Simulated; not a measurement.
# Si2Ni: a run for elastic constants

The task is a run for elastic constants on Si2Ni. The structure is shown as the input types it.

Method: DFT, LDA, all-electron LAPW, scalar-relativistic; elastic constants from stresses of strained cells, computed with an electronic-structure code.

2 further runs of the same task are left out: 2 set aside as unsound or not needed.

## (1) Input and run

input.yaml

```yaml
crystal:
  lattice:
    - [0.0, 2.67564544208, 2.67564544208]
    - [2.67564544208, 0.0, 2.67564544208]
    - [2.67564544208, 2.67564544208, 0.0]
  atoms:
    - { symbol: si, position: [0.25, 0.25, 0.25] }
    - { symbol: Si, position: [0.75, 0.75, 0.75] }
    - { symbol: Ni, position: [0.0, 0.0, 0.0] }
kpoints:
  mp_grid: { grid: [10, 10, 10] }
scf:
  occupations: { method: fermi_dirac, width: 0.1 }
  max_iter: 60
hamiltonian:
  xc: lda
  pseudopotentials: { kind: all_electron, lapw: { basis_error: 0.001 } }
elastic:
  mode: relaxed_ion
  stencil: two_point
  amplitude: 0.005
```

Command:

```console
$ dft run input.yaml --threads 1 --pin off --max-ram 3072MiB --backend cpu --events-out ev --progress --plain --runs-dir out
```

**Question.** How will this run end, and is anything wrong with its input?

The run ended at the input check. It says: «line 7 column 17: `si` is not an element symbol (H … Og, case-exact)»

The element symbol can't be resolved, so no basis or potential can be found for that atom.

Fix: write the element's symbol correctly.
